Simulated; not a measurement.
A 4-atom cell of Zn2SeS (P-4m2) from a materials database was relaxed with 5 functionals, cell and atoms free, the symmetry of the start kept (meshes: PBE 6×6×4, r2SCAN 6×6×4, PBEsol 6×6×4, LDA 6×6×4, HSE06 4×4×4). Calculated for a static, non-magnetic cell.

The LDA result:
```xyz
4
Lattice="3.8424 0.0000 0.0000 0.0000 3.8424 0.0000 0.0000 0.0000 5.4278" Properties=species:S:1:pos:R:3 pbc="T T T"
Zn    1.9212    0.0000    4.1434
Zn    0.0000    1.9212    1.2845
Se    0.0000    0.0000    2.7139
S     1.9212    1.9212    0.0000
```

It is tetragonal, P-4m2 (No. 115); a = 3.842 Å, c = 5.428 Å in the conventional setting, 20.03 Å³ an atom. Zn has 2 S at 2.31 Å and 2 Se at 2.39 Å; Se has 4 Zn at 2.39 Å; S has 4 Zn at 2.31 Å.

Question: Order the functionals by the relaxed volume, smallest first.
A. HSE06
B. r2SCAN
C. PBEsol
D. LDA
E. PBE

Answer: D (20.03 Å³/atom), C (20.74 Å³/atom), B (21.10 Å³/atom), A (21.54 Å³/atom), E (21.80 Å³/atom).

Question: What lattice does HSE06 give?

Answer: a = 3.945 Å, c = 5.537 Å; the volume differs by +7.5 % from LDA's. Zn is surrounded by 2 S at 2.37 Å and 2 Se at 2.45 Å; Se is surrounded by 4 Zn at 2.45 Å; S is surrounded by 4 Zn at 2.37 Å.

Question: How does the cell change with PBEsol?

Answer: a = 3.887 Å, c = 5.491 Å; the volume differs by +3.5 % from LDA's. Zn is surrounded by 2 S at 2.34 Å and 2 Se at 2.42 Å; Se is surrounded by 4 Zn at 2.42 Å; S is surrounded by 4 Zn at 2.34 Å.

Question: Held at the r2SCAN cell, what mean stress do LDA and PBE find, and does its sign point to their own minimum?

Answer: Yes. LDA -3.63 GPa, and its relaxed volume is -5.0 % from r2SCAN's; PBE +2.25 GPa, and its relaxed volume is +3.3 % from r2SCAN's. Compression counts positive, so a positive stress asks for a larger cell.

Wall-clock times with 4 atoms in the input: LDA single point, 4.4 s; PBE band structure, 6 s; PBE relaxation, 8.9 s; PBEsol relaxation, 10 s; LDA relaxation, 11 s; r2SCAN relaxation, 19 s; HSE06 relaxation, 1.9 min. They ran on 2 threads of Intel Xeon Platinum 8488C (Sapphire Rapids). Launch command: `dft run input.yaml --threads 2 --pin off --max-ram 2211MiB --backend cpu --events-out ev --progress --plain --runs-dir out`. The times give a sense of scale, and aren't a controlled comparison. The hosts were shared, and the program was a development build.
